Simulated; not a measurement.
# Be4Si2H2O9: what a change does to the field gradients

Base: a structure deposited in the COD, its atoms then relaxed with PBE in this cell.

```yaml
crystal:
  lattice:
    - [4.35675, -7.63400, 0.00000]
    - [4.35675, 7.63400, 0.00000]
    - [0.00000, 0.00000, 4.56830]
  atoms:
    - { symbol: Be, position: [0.11807, 0.22500, 0.15570] }
    - { symbol: Be, position: [0.88193, 0.77500, 0.65570] }
    - { symbol: Be, position: [0.77500, 0.88193, 0.15570] }
    - { symbol: Be, position: [0.22500, 0.11807, 0.65570] }
    - { symbol: Be, position: [0.10612, 0.54790, 0.15046] }
    - { symbol: Be, position: [0.89388, 0.45210, 0.65046] }
    - { symbol: Be, position: [0.45210, 0.89388, 0.15046] }
    - { symbol: Be, position: [0.54790, 0.10612, 0.65046] }
    - { symbol: Si, position: [0.21167, 0.43897, 0.65195] }
    - { symbol: Si, position: [0.78833, 0.56103, 0.15195] }
    - { symbol: Si, position: [0.56103, 0.78833, 0.65195] }
    - { symbol: Si, position: [0.43897, 0.21167, 0.15195] }
    - { symbol: H, position: [0.80164, 0.19836, 0.43176] }
    - { symbol: H, position: [0.19836, 0.80164, 0.93176] }
    - { symbol: H, position: [0.13494, 0.86506, 0.44399] }
    - { symbol: H, position: [0.86506, 0.13494, 0.94399] }
    - { symbol: O, position: [0.16776, 0.41611, 0.00285] }
    - { symbol: O, position: [0.83224, 0.58389, 0.50285] }
    - { symbol: O, position: [0.58389, 0.83224, 0.00285] }
    - { symbol: O, position: [0.41611, 0.16776, 0.50285] }
    - { symbol: O, position: [0.16335, 0.24897, 0.50638] }
    - { symbol: O, position: [0.83665, 0.75103, 0.00638] }
    - { symbol: O, position: [0.75103, 0.83665, 0.50638] }
    - { symbol: O, position: [0.24897, 0.16335, 0.00638] }
    - { symbol: O, position: [0.08524, 0.50489, 0.50116] }
    - { symbol: O, position: [0.91476, 0.49511, 0.00116] }
    - { symbol: O, position: [0.49511, 0.91476, 0.50116] }
    - { symbol: O, position: [0.50489, 0.08524, 0.00116] }
    - { symbol: O, position: [0.41822, 0.58178, 0.58608] }
    - { symbol: O, position: [0.58178, 0.41822, 0.08608] }
    - { symbol: O, position: [0.24174, 0.75826, 0.08899] }
    - { symbol: O, position: [0.75826, 0.24174, 0.58899] }
    - { symbol: O, position: [0.90859, 0.09141, 0.10019] }
    - { symbol: O, position: [0.09141, 0.90859, 0.60019] }
```

Atoms are numbered from 1 in the order listed; like atoms form one site, named after its first atom.

All values are calculated (DFT, PBE, plane waves and PAW, scalar-relativistic, 420 eV cutoff, Γ-centred 3×3×5 k-points, Fermi–Dirac smearing 0.02 eV), not measured.

Gradients in 10²¹ V/m², for some of the sites:

| site | atoms | V_zz base | η base | V_zz variant | η variant |
| --- | --- | --- | --- | --- | --- |
| Be5 | 5 | -0.15 | 0.57 | -0.14 | 0.96 |
| Be6 | 6 | -0.15 | 0.57 | 0.15 | 0.47 |
| Si9 | 9 | 0.45 | 0.45 | 1.89 | 0.08 |
| H13 | 13 | 3.87 | 0.08 | 3.88 | 0.08 |
| H16 | 16 | 3.96 | 0.08 | 3.95 | 0.08 |
| O17 | 17 | -6.46 | 0.69 | -6.56 | 0.76 |
| O18 | 18 | -6.46 | 0.69 | -6.60 | 0.70 |
| O21 | 21 | -6.27 | 0.80 | -6.46 | 0.82 |
| O23 | 23 | -6.27 | 0.80 | -6.27 | 0.81 |
| O25 | 25 | -6.13 | 0.75 | -6.52 | 0.92 |
| O26 | 26 | -6.13 | 0.75 | -6.06 | 0.80 |
| O29 | 29 | 8.82 | 0.25 | 8.87 | 0.25 |
| O31 | 31 | 11.36 | 0.59 | 11.37 | 0.59 |
| O32 | 32 | 11.36 | 0.59 | 11.42 | 0.57 |

Task: Which change was made?
A. x and y compressed by 2 %, ions relaxed
B. volume scaled by 1.06, ions relaxed
C. volume scaled by 0.95, ions relaxed
D. atom 25 (O) moved by 0.10 Å along (0.000, 0.100, 0.000) Å

Result: D. It leaves 34 symmetry-distinct sites where the base has 11, which no other option does. The largest change of V_zz along a kept axis is on Si9, from 0.45 to 1.89. In per cent, |V_zz| changes by 0 on H, -1 to +6 on O (all sites that start above 0.5). Where |V_zz| stays above 0.1 and the axes keep their order, η moves most on Be5, from 0.57 to 0.96. On Be6 the largest principal value lies along another axis in the second run, so the two V_zz can't be compared directly. The table leaves out 20 of the 34 sites, with |V_zz| up to 11.67; their tensors move by 0.08 at most along any direction. The statements above cover all sites.

For the variant: The atoms aren't relaxed after the move (largest force 2.8 eV/Å).

Run times: 5 timed runs behind this (inputs of 34 atoms) took 1.9 to 2.7 min of wall time each (median 2.2 min), on one thread of Intel Xeon Platinum 8488C (Sapphire Rapids). Launch command: `dft run input.yaml --threads 1 --pin off --max-ram 3072MiB --backend cpu --events-out ev --progress --plain --runs-dir out`. The hosts were shared with other jobs. The program was a development build.
